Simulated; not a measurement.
## What a change of settings does: BaGaGeH

First run: DFT, PBE, norm-conserving pseudopotentials, the program's default files, scalar-relativistic.

Command: `dft run input.yaml --threads 1 --pin off --max-ram 3072MiB --backend cpu --events-out ev --progress --plain --runs-dir out` It took 28 s on 1 thread of Intel(R) Xeon(R) Platinum 8375C CPU @ 2.90GHz (Ice Lake), with other jobs on the host, peak memory 0.49 GiB.

```yaml
crystal:
  lattice:
    - [4.3780414883, 0.0, 0.0]
    - [-2.1890207442, 3.7914951477, 0.0]
    - [0.0, 0.0, 5.269559]
  atoms:
    - { symbol: Ba, position: [0.3333333333, 0.6666666667, 2.1e-05] }
    - { symbol: Ga, position: [0.0, 0.0, 0.5671555] }
    - { symbol: Ge, position: [0.6666666667, 0.3333333333, 0.446363] }
    - { symbol: H, position: [0.0, 0.0, 0.8663605] }
kpoints:
  mp_grid: { grid: [7, 7, 5] }
scf:
  occupations: { method: fermi_dirac, width: 0.05 }
hamiltonian:
  xc: pbe
  pseudopotentials: { kind: nc }
output:
  forces: true
  stress: true
  eigenvalues: true
  populations: true
```

The cell is Materials Project entry mp-1018095, used as a structure alone.

This run: one bond, the shortest of the undistorted cell, set to 1.577 Å.

It converges in 8 SCF iterations at a pressure of 0.68 GPa, largest force 1.478 eV/Å, cutoff 1088 eV.

A second input differs as follows:

```diff
   occupations: { method: fermi_dirac, width: 0.05 }
+  max_iter: 50
 hamiltonian:
   populations: true
+total_charge: 10
```

Task: What is wrong with it, and what does the program do?

Result: The change was made to test a charge that the system can't hold. The run converges in 14 SCF iterations at a pressure of 71.7 GPa, largest force 8.592 eV/Å, cutoff 1088 eV. A charged periodic cell stands on a neutralising background, which shapes its energy and pressure. Compare each number with the sound run's before taking it for a property of the system. The log ends:
```
  k-point 1: bands = ["-21.4939", "-21.4939", "-21.3291", "-21.3291", "-21.2819", "-16.6971", "-10.6969", "-10.4853", "-10.4853", "-10.4316", "-10.4316", "-2.7688", "-1.3320", "-1.1559", "-1.1559", "2.0460", "7.3915", "7.3915"]
  k-point 2: bands = ["-21.4939", "-21.4939", "-21.3291", "-21.3291", "-21.2819", "-16.6958", "-10.6966", "-10.4854", "-10.4854", "-10.4316", "-10.4316", "-3.0009", "-1.1522", "-1.1522", "-0.9240", "1.8557", "7.4268", "7.4268"]
  k-point 31: bands = ["-21.4938", "-21.4934", "-21.3294", "-21.3293", "-21.2813", "-16.6631", "-10.6904", "-10.4929", "-10.4821", "-10.4335", "-10.4271", "-1.8558", "-1.5783", "-1.4025", "-0.9795", "0.5343", "5.1453", "6.1352"]
--- Löwdin populations: 4 sites ---
  site symbol       q [e]
     0     Ba      6.3159
     1     Ga     10.6119
     2     Ge     10.8055
     3      H      0.2306
  spilling = 0.001291 (of n_electrons = 28.000000)
```
